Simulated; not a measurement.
## Y: equation of state with PBEsol

Y:

```
CELL_PARAMETERS angstrom
3.64254 0.00000 0.00000
-1.82127 3.15454 0.00000
0.00000 0.00000 11.84413
ATOMIC_POSITIONS crystal
Y 0.66667 0.33333 0.75000
Y 0.00000 0.00000 0.50000
Y 0.33333 0.66667 0.25000
Y 0.00000 0.00000 0.00000
```

| Property | Result |
| --- | --- |
| Program | unnamed code |
| Task | equation of state |
| Functional | PBEsol |
| Potentials or basis | all-electron LAPW, scalar-relativistic |
| Basis error allowed | 0.001 eV/atom |
| k mesh | 8 × 8 × 3 |
| Occupations | fermi-dirac, width 0.05 eV |
| Spin | no spin polarisation |

| Item | Value |
| --- | --- |
| Equilibrium volume | 30.84 Å³/atom (rough: see the caveat) |
| Bulk modulus at fixed shape and positions | 41 GPa (rough) |

Energy against volume, from the lowest point:
```csv
volume (Å³/atom),energy (meV/atom)
31.982,0.00
32.663,7.69
33.343,18.44
34.024,31.99
34.704,48.08
35.385,66.51
36.065,87.07
```

All runs of the series together: 51 s on 2 threads of Arm Neoverse V2, with other jobs on the host.

Caveat: the minimum lies near or beyond the end of the volumes run; the cell was scaled at fixed shape and fractional positions, which overstates the stiffness of a crystal with free parameters, most of all of layers and chains.
